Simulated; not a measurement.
# AlP (F-43m): a series of runs

One crystal, AlP, is run at these levels: PBEsol, HSE06, PBE0; tasks: single point.

Everything below comes from runs of the program. Logs are shortened: lines on timing, memory, paths and dates and some standing lists are left out, and cuts for length are marked.

**Experimental background.**

A printed reference work, data compilation reports, for a bulk crystal of AlP at 4.2 K: band gap 2.505 eV (indirect).

The results are compared with them further down.

### 1 The structure

It takes space group F-43m (No. 216, cubic). The conventional cell has a = 5.451 Å, b = 5.451 Å, c = 5.451 Å, α = 90.00°, β = 90.00°, γ = 90.00°. Around P (site symmetry -43m) lie 4 Al at 2.36 Å. Al (site symmetry -43m) has 4 P at 2.36 Å as nearest neighbours.

### 2 Single point, PBEsol

Input file input.yaml:

```yaml
crystal:
  lattice:
    - [0.0, 2.7255, 2.7255]
    - [2.7255, 0.0, 2.7255]
    - [2.7255, 2.7255, 0.0]
  atoms:
    - { symbol: P, position: [0.75, 0.75, 0.75] }
    - { symbol: Al, position: [0.0, 0.0, 0.0] }
kpoints:
  mp_grid: { grid: [6, 6, 6] }
scf:
  occupations: { method: fermi_dirac, width: 0.05 }
hamiltonian:
  xc: pbesol
  pseudopotentials: { kind: all_electron, datasets: crystal }
output:
  forces: true
  stress: true
  eigenvalues: true
```

Potentials or basis: all-electron PAW datasets made for the crystal.

Run with:

```
$ dft run input.yaml --threads 2 --pin off --max-ram 8192MiB --backend cpu --events-out ev --progress --plain --runs-dir out
```

Standard output:

```text
Warning: RAYON_NUM_THREADS=2 ignored (pool sized by the plan → 2); use --threads N
hamiltonian.pseudopotentials.datasets: crystal makes datasets for this crystal and solves the spheres of its atoms anew in each pass: cutoff 180.0 eV, the density's 1080.0 eV; for an error of 0.50 meV an atom under PBE, 1.0 meV for the cell; an energy difference from a run of another recipe may be off by several times the error for the cell, under r2SCAN by more, where some 0.1 meV an atom stays at smaller errors; Al in spheres of 1.111 Å, 3 of its electrons in bands, 8 on its site; P in spheres of 1.244 Å, 5 of its electrons in bands; only band paths and densities of states list, in semicore columns, the levels of the semicore shells that are solved separately: 2s of Al, 2p of Al
Engine: dft, x86_64-unknown-linux-gnu
Pseudopotentials: kind: all_electron
Pseudopotential: P, paw, valence charge 5, recommended cutoff 180 eV (normal), crystal/all_electron/pbesol/scalar/gaussian/P, Koelling and Harmon's equation, gaussian nucleus
Pseudopotential: Al, paw, valence charge 11, recommended cutoff 180 eV (normal), crystal/all_electron/pbesol/scalar/gaussian/Al, Koelling and Harmon's equation, gaussian nucleus
Functional definition: PBEsol
  exchange = pbesol_x
  correlation = pbesol_c
Crystal: 2 atoms, lattice volume = 40.492 Å³
Basis set: ecut = 180 eV, 229 PW (Γ), exchange–correlation on 48×48×48 points (8 copies of the dense FFT grid, shifted against one another)
Bands: 8, of which v1, the nominal top of the filled ones, is band 4 counted from 1 (3 counted from 0)
Symmetry: 24 space group operations
Space group: F-43m (ITA 216), of the structure as read, at distance tolerance 3.4e-5 Å
k-points: 16 of 216 (time reversal used)
Non-local potential: P, projectors of the file, l = 0: 1, l = 1: 1
Non-local potential: Al, projectors of the file, l = 0: 1, l = 1: 1
PAW form: soft (Blöchl's): semilocal exchange-correlation on the pseudo side does not see the compensation charge
PAW one-centre angular grid: P, 110 points (default); XC on its mesh's 1959 points in the sphere
PAW one-centre angular grid: Al, 110 points (default); XC on its mesh's 1933 points in the sphere
Initial density: superposition of atomic densities (neutral atoms: chi_scale 0, normalization atom)
Initial wavefunctions: pseudopotential atomic-orbital guess
Functional: x = pbesol(κ = 0.804, μ = 0.12345679012345678), c = pbesol(β = 0.046)
iter 1 solved again at ethr=1.50e-2 eV; its pass at ethr=1.00e-1 eV (dr2=1.20e0 eV) is discarded
SCF iter   1: F=—  HF=-15889.353371 eV  |F-HF|=—  |Δ(HF+E_count)|=         —  Δρ=4.68e-2  dr2=1.21e0  ethr=1.50e-2  ⟨swp⟩=2.8  Hψ=763  notcnv=0
preconditioner: auto → none  [insulator: Δε(μ)=2.118 eV  Ē_g=10.295 eV  σ=0.050 eV  W_gap=1.00  n_scr=8 (ndim 8)  ℏωp=16.5 eV  f_vac=0.000  D(μ)=0.00/eV (n_scr^D=0)  ε∞_Penn≈3.6]
iter 2 solved again at ethr=1.05e-3 eV; its pass at ethr=1.50e-2 eV (dr2=8.40e-2 eV) is discarded
SCF iter   2: F=—  HF=-15889.059510 eV  |F-HF|=—  |Δ(HF+E_count)|=   2.94e-1  Δρ=1.81e-2  dr2=8.87e-2  ethr=1.05e-3  ⟨swp⟩=2.6  Hψ=542  notcnv=0  defer=1
SCF iter   3: F=—  HF=-15889.063601 eV  |F-HF|=—  |Δ(HF+E_count)|=   4.09e-3  Δρ=5.32e-3  dr2=9.08e-3  ethr=1.05e-3  ⟨swp⟩=2.0  Hψ=256  notcnv=0
SCF iter   4: F=—  HF=-15889.065951 eV  |F-HF|=—  |Δ(HF+E_count)|=   2.35e-3  Δρ=5.88e-4  dr2=1.44e-4  ethr=1.14e-4  ⟨swp⟩=2.1  Hψ=293  notcnv=0
SCF iter   5: F=—  HF=-15889.067386 eV  |F-HF|=—  |Δ(HF+E_count)|=   1.44e-3  Δρ=2.29e-4  dr2=1.20e-5  ethr=1.80e-6  ⟨swp⟩=3.0  Hψ=339  notcnv=0
SCF iter   6: F=—  HF=-15889.067408 eV  |F-HF|=—  |Δ(HF+E_count)|=   2.14e-5  Δρ=6.20e-5  dr2=3.29e-7  ethr=1.50e-7  ⟨swp⟩=2.2  Hψ=195  notcnv=0
SCF iter   7: F=-15889.067410 eV  HF=-15889.067410 eV  |F-HF|=6.08e-9  |Δ(HF+E_count)|=   2.27e-6  Δρ=1.24e-5  dr2=3.08e-8  ethr=4.11e-9  ⟨swp⟩=3.0  Hψ=251  notcnv=0
SCF 1 converged in 7 iterations: F = -15889.067386 eV  dr2 = 3.08e-8
  Residual-converged pass: ⟨swp⟩=3.4  Hψ=257  notcnv=0  max |occ|·‖R‖ = 5.2e-6 eV (tolerance 5.3e-6 eV)  dr2=3.24e-8  dr2_onsite=1.57e-8  max |Δocc| = 5.5e-12
SCF converged after 7 iterations
Free energy (F): -15889.067386 eV
Harris-Foulkes:  -15889.067386 eV  (|F-HF|=6.08e-9)
Internal energy: -15889.067386 eV  (E = F + TS)
E sigma→0 (E₀):  -15889.067386 eV
Entropy (-TS):   -0.000000 eV (-0.000 meV/atom)
Past the cutoff: the bands carry plane waves up to 1.75 times it, of which those up to 1.5 times it add -0.000369 eV an atom, each by itself; the spheres take 0.000215 eV an atom off the energy for waves past 1.75 times it
By the cutoff:   a pressure is off by up to 0.007 GPa (1.2 times the spheres' own share and the shells' term, over an atom's volume, and 0.004 GPa: a bound that held against runs at twice the plane waves)
Past the cutoffs: a stress includes 0.0008 GPa for waves and charges beyond them, in addition to the slope of what the spheres take
In the spheres:  the bands' charges fall short by 3.1e-7 e at most (sound up to 1e-3), those of shells solved beside the bands by 9.2e-8 e (sound up to 5e-4)
Fermi energy:    7.010406 eV
--- Per-component energies (eV) ---
  E_band       = 14.545514
  E_kinetic    = 90.786725
  E_local      = -1229.831334  (includes V_loc(G=0)·N_el)
  E_nonlocal   = 11.903977
  E_hartree    = 565.080036
  E_xc         = -78.380962
  E_vxc        = -100.583790  (∫ρ·V_xc dr)
  E_paw        = -17210.413983  (= ΣΔE_a)
  E_vpaw       = -2850.342240  (= ΣTr[D̂ρ^β])
  E_ewald      = -1000.661531
  E_smearing   = -0.000000  (= −TS)
  E_closure    = 2962.449686  (closes the sum)
  Σ components = -15889.067386   (vs F -15889.067386, Δ=1.82e-12)
  The terms above E_closure are by the made datasets' own strengths, without shells solved beside the bands.
--- Forces (eV/Å), atoms counted from 1 ---
  atom   1  P      0.00000000    -0.00000000    -0.00000000
  atom   2  Al    -0.00000000     0.00000000     0.00000000
  max |Σ_I F_I| component: 9.25e-17 eV/Å
--- Stress (GPa, compression-positive) ---
        0.929053      -0.000000      -0.000000
        0.000000       0.929053       0.000000
       -0.000000       0.000000       0.929053
  P = ⅓ Tr σ = 0.9291 GPa (9.291 kbar)
  It holds what live shells' own plane waves past their cutoff add
--- Band table (eV; the first three rows and the last of 16) ---
  k-point 0: bands = ["-5.2613", "6.2952", "6.2952", "6.2952", "9.5296", "10.8011"]
  k-point 1: bands = ["-4.9542", "4.3952", "6.0490", "6.0490", "9.8568", "11.2384"]
  k-point 2: bands = ["-4.1518", "1.9020", "5.6742", "5.6742", "9.2775", "11.2731"]
  k-point 15: bands = ["-2.8371", "1.2118", "3.3272", "3.5681", "9.4974", "10.5311"]
```

It took 1.5 s on 2 threads of AMD EPYC 7R13 (Zen 3), shared host; peak memory 0.39 GiB.

Results:

```yaml
Free_energy: -15889.0674 eV
Pressure: 0.9 GPa
Band_gap_on_the_k_mesh: 1.43 eV, indirect (least direct gap 3.23 eV)
```

### 3 Single point, HSE06

input.yaml: that of step 2 with these lines changed.

```diff
@@ -13,3 +13,3 @@
 hamiltonian:
-  xc: pbesol
+  xc: hse06
   pseudopotentials: { kind: all_electron, datasets: crystal }
@@ -18,2 +18 @@
   stress: true
-  eigenvalues: true
```

Potentials or basis: all-electron PAW datasets made for the crystal.

Run with:

```
$ dft run input.yaml --threads 2 --pin off --max-ram 8192MiB --backend cpu --events-out ev --progress --plain --runs-dir out
```

Standard output:

```text
Warning: RAYON_NUM_THREADS=2 ignored (pool sized by the plan → 2); use --threads N
hamiltonian.pseudopotentials.datasets: crystal makes datasets for this crystal and solves the spheres of its atoms anew in each pass: cutoff 290.0 eV, the density's 1160.0 eV;, for an error of 0.50 meV an atom under PBE, 1.0 meV for the cell; an energy difference from a run of another recipe may be off by several times the error for the cell, under r2SCAN by more, where some 0.1 meV an atom stays at smaller errors; Al in spheres of 1.222 Å, 11 of its electrons in bands; P in spheres of 1.132 Å, 5 of its electrons in bands
[... 2 set-up lines as earlier in the session ...]
Pseudopotential: P, paw, valence charge 5, recommended cutoff 290 eV (normal), crystal/all_electron/pbe/scalar/gaussian/P, Koelling and Harmon's equation, gaussian nucleus
Pseudopotential: Al, paw, valence charge 11, recommended cutoff 290 eV (normal), crystal/all_electron/pbe/scalar/gaussian/Al, Koelling and Harmon's equation, gaussian nucleus
Functional definition: HSE06
  parameter a = 0.25
  parameter omega = 0.11/bohr
  exchange = pbe_x - a*pbe_x_sr(omega) + a*exact_x_sr(omega)
  correlation = pbe_c
Crystal: 2 atoms, lattice volume = 40.492 Å³
Basis set: ecut = 290 eV, 459 PW (Γ), exchange–correlation on 48×48×48 points (8 copies of the dense FFT grid, shifted against one another)
Bands: 12, of which v1, the nominal top of the filled ones, is band 8 counted from 1 (7 counted from 0)
[... 2 set-up lines as earlier in the session ...]
k-points: 16 of 216 (time reversal used)
[... 1 set-up line as earlier in the session ...]
Non-local potential: Al, projectors of the file, l = 0: 3, l = 1: 3
[... 1 set-up line as earlier in the session ...]
[... 26 lines left out ...]
Harris-Foulkes:  -15918.732299 eV  (|F-HF|=9.71e-9)
Internal energy: -15918.732299 eV  (E = F + TS)
E sigma→0 (E₀):  -15918.732299 eV
Past the cutoff: the bands carry plane waves up to 1.75 times it, of which those up to 1.5 times it add -0.000155 eV an atom, each by itself; the spheres take 0.000104 eV an atom off the energy for waves past 1.75 times it
Past the cutoffs: a stress includes 0.0020 GPa for waves and charges beyond them, in addition to the slope of what the spheres take
In the spheres:  the bands' charges fall short by 6.0e-6 e at most (sound up to 1e-3)
Fermi energy:    6.992391 eV
--- Per-component energies (eV) ---
  E_band       = -569.113732
  E_kinetic    = 108.226778
  E_local      = -1054.620838  (includes V_loc(G=0)·N_el)
  E_nonlocal   = -1083.948316
  E_hartree    = 491.137102
  E_xc         = -65.531848
  E_vxc        = -83.198319  (∫ρ·V_xc dr)
  E_exx        = -68.385383  (= α·E_x^exact, valence–valence)
  E_paw        = -16735.482132  (= ΣΔE_a)
  E_vpaw       = -2791.610429  (= ΣTr[D̂ρ^β])
  E_ewald      = -1000.661531
  E_smearing   = -0.000000  (= −TS)
  E_closure    = 3490.533869  (closes the sum)
  Σ components = -15918.732299   (vs F -15918.732299, Δ=1.82e-12)
  The terms above E_closure are by the made datasets' own strengths, without shells solved beside the bands.
--- Forces (eV/Å), atoms counted from 1 ---
  atom   1  P      0.00000000    -0.00000000     0.00000000
  atom   2  Al    -0.00000000     0.00000000     0.00000000
  max |Σ_I F_I| component: 8.33e-17 eV/Å
--- Stress (GPa, compression-positive) ---
        1.262049      -0.000000      -0.000000
        0.000000       1.262049       0.000000
       -0.000000       0.000000       1.262049
  P = ⅓ Tr σ = 1.2620 GPa (12.620 kbar)
--- Band table (eV; the first three rows and the last of 16) ---
  k-point 0: bands = ["-102.4789", "-61.9681", "-61.9681", "-61.9681", "-6.9256", "5.8639", "5.8639", "5.8639", "10.1496", "11.3772"]
  k-point 1: bands = ["-102.4789", "-61.9683", "-61.9682", "-61.9682", "-6.5882", "3.8557", "5.6016", "5.6016", "10.4323", "11.8451"]
  k-point 2: bands = ["-102.4789", "-61.9687", "-61.9683", "-61.9683", "-5.7080", "1.0947", "5.1900", "5.1900", "9.8082", "11.8746"]
  k-point 15: bands = ["-102.4788", "-61.9688", "-61.9687", "-61.9686", "-4.2678", "0.3076", "2.6703", "2.9583", "9.9581", "11.0838"]
```

It took 38 s on 2 threads of AMD EPYC 7R13 (Zen 3), shared host; peak memory 0.7 GiB.

Results:

* Free energy: -15918.7323 eV
* Pressure: 1.3 GPa
* Band gap on the k mesh: 2.26 eV, indirect (least direct gap 4.29 eV)

Levels at points of the mesh, in eV from the valence-band top:
| k point | band 6 | band 7 | band 8 | band 9 | band 10 |
| --- | --- | --- | --- | --- | --- |
| (0.00, 0.00, 0.00) | 0.00 | 0.00 | 0.00 | 4.29 | 5.51 |
| (0.00, 0.00, -0.50) | -6.11 | -0.84 | -0.84 | 3.69 | 5.75 |
| (0.00, -0.50, -0.50) | -5.86 | -2.33 | -2.33 | 2.26 | 3.24 |

### 4 Single point, PBE0

input.yaml: that of step 3 with these lines changed.

```diff
@@ -13,3 +13,3 @@
 hamiltonian:
-  xc: hse06
+  xc: pbe0
   pseudopotentials: { kind: all_electron, datasets: crystal }
```

Potentials or basis: all-electron PAW datasets made for the crystal.

Run with:

```
$ dft run input.yaml --threads 2 --pin off --max-ram 8192MiB --backend cpu --events-out ev --progress --plain --runs-dir out
```

Standard output:

```text
Warning: RAYON_NUM_THREADS=2 ignored (pool sized by the plan → 2); use --threads N
hamiltonian.pseudopotentials.datasets: crystal makes datasets for this crystal and solves the spheres of its atoms anew in each pass: cutoff 290.0 eV, the density's 1160.0 eV;, for an error of 0.50 meV an atom under PBE, 1.0 meV for the cell; an energy difference from a run of another recipe may be off by several times the error for the cell, under r2SCAN by more, where some 0.1 meV an atom stays at smaller errors; Al in spheres of 1.222 Å, 11 of its electrons in bands; P in spheres of 1.132 Å, 5 of its electrons in bands
[... 4 set-up lines as earlier in the session ...]
Functional definition: PBE0
[... 1 set-up line as earlier in the session ...]
  parameter kappa = 0.804
  parameter beta = 0.06672455060314922
  exchange = (1 - a)*pbe_x(kappa = kappa, mu = beta*pi^2/3) + a*exact_x
  correlation = pbe_c(beta = beta)
Crystal: 2 atoms, lattice volume = 40.492 Å³
Basis set: ecut = 290 eV, 459 PW (Γ), exchange–correlation on 48×48×48 points (8 copies of the dense FFT grid, shifted against one another)
Bands: 12, of which v1, the nominal top of the filled ones, is band 8 counted from 1 (7 counted from 0)
[... 2 set-up lines as earlier in the session ...]
k-points: 16 of 216 (time reversal used)
[... 3 set-up lines as earlier in the session ...]
PAW one-centre angular grid: P, 110 points (default); XC on its mesh's 1927 points in the sphere
PAW one-centre angular grid: Al, 110 points (default); XC on its mesh's 1965 points in the sphere
[... 2 set-up lines as earlier in the session ...]
[... 26 lines left out ...]
Past the cutoffs: a stress includes 0.0022 GPa for waves and charges beyond them, in addition to the slope of what the spheres take
In the spheres:  the bands' charges fall short by 6.0e-6 e at most (sound up to 1e-3)
Fermi energy:    6.978014 eV
--- Per-component energies (eV) ---
  E_band       = -575.717715
  E_kinetic    = 108.231695
  E_local      = -1054.602821  (includes V_loc(G=0)·N_el)
  E_nonlocal   = -1084.214995
  E_hartree    = 491.113849
  E_xc         = -61.937585
  E_vxc        = -79.563446  (∫ρ·V_xc dr)
  E_exx        = -75.004964  (= α·E_x^exact, valence–valence)
  E_paw        = -16732.791752  (= ΣΔE_a)
  E_vpaw       = -2788.575095  (= ΣTr[D̂ρ^β])
  E_ewald      = -1000.661531
  E_smearing   = -0.000000  (= −TS)
  E_closure    = 3490.789061  (closes the sum)
  Σ components = -15919.079043   (vs F -15919.079043, Δ=1.82e-12)
  The terms above E_closure are by the made datasets' own strengths, without shells solved beside the bands.
--- Forces (eV/Å), atoms counted from 1 ---
  atom   1  P      0.00000000    -0.00000000     0.00000000
  atom   2  Al    -0.00000000     0.00000000    -0.00000000
  max |Σ_I F_I| component: 7.40e-17 eV/Å
--- Stress (GPa, compression-positive) ---
        1.139111       0.000000      -0.000000
        0.000000       1.139111       0.000000
        0.000000       0.000000       1.139111
  P = ⅓ Tr σ = 1.1391 GPa (11.391 kbar)
--- Band table (eV; the first three rows and the last of 16) ---
  k-point 0: bands = ["-102.8995", "-62.3873", "-62.3873", "-62.3873", "-7.3628", "5.5096", "5.5096", "5.5096", "10.4739", "11.7339"]
  k-point 1: bands = ["-102.8995", "-62.3875", "-62.3874", "-62.3874", "-7.0250", "3.4655", "5.2440", "5.2440", "10.7699", "12.2087"]
  k-point 2: bands = ["-102.8995", "-62.3879", "-62.3875", "-62.3875", "-6.1426", "0.6666", "4.8260", "4.8260", "10.1419", "12.2393"]
  k-point 15: bands = ["-102.8995", "-62.3880", "-62.3879", "-62.3878", "-4.6972", "-0.1197", "2.2662", "2.5583", "10.3085", "11.4447"]
```

It took 40 s on 2 threads of AMD EPYC 7R13 (Zen 3), shared host; peak memory 0.68 GiB.

Results:

```
Free energy            : -15919.0790 eV
Pressure               : 1.1 GPa
Band gap on the k mesh : 2.94 eV, indirect (least direct gap 4.96 eV)
```

Levels at points of the mesh, in eV from the valence-band top:
```tsv
k point	band 5	band 6	band 7	band 8	band 9	band 10
(0.00, 0.00, 0.00)	-12.87	0.00	0.00	0.00	4.96	6.22
(0.00, 0.00, -0.50)	-10.99	-6.20	-0.85	-0.85	4.38	6.47
(0.00, -0.50, -0.50)	-10.25	-5.94	-2.35	-2.35	2.94	3.94
```

### 5 Summary

| level | cutoff (eV) | gap on the mesh (eV) | pressure (GPa) |
| --- | --- | --- | --- |
| PBEsol | 180 | 1.43 | 0.9 |
| HSE06 | 290 | 2.26 | 1.3 |
| PBE0 | 290 | 2.94 | 1.1 |

Alike in all rows: task single point; potentials or basis all-electron PAW datasets made for the crystal; no spin polarisation; cell as given; k mesh 6 × 6 × 6; smearing fermi-dirac 0.05 eV.

On the cell as given the gap runs from 1.43 eV (PBEsol) to 2.94 eV (PBE0). The pressure there spans 0.9 GPa (PBEsol) to 1.3 GPa (HSE06); a positive pressure means that this level wants a larger cell, a negative one a smaller.

Compare energies only between runs with the same functional and basis.

### 6 Against experiment

Step 2. Measured gap of AlP: 2.505 eV (indirect; 4.2 K; a printed reference work, data compilation). This calculation gives 1.43 eV (-1.08 eV). The value is that of PBEsol on a finite k mesh, which can miss the band edges, without temperature or zero-point motion. Semilocal functionals fall short of measured gaps as a rule.

Step 3. Against the measured gap of AlP, 2.505 eV (indirect; 4.2 K; a printed reference work, data compilation), the calculated 2.26 eV is off by -0.25 eV. The value is that of HSE06 on a finite k mesh, which can miss the band edges, without temperature or zero-point motion.

Step 4. A measured gap of AlP is 2.505 eV (indirect; 4.2 K; a printed reference work, data compilation); the calculated 2.94 eV misses it by +0.43 eV. The value is that of PBE0 on a finite k mesh, which can miss the band edges, without temperature or zero-point motion.
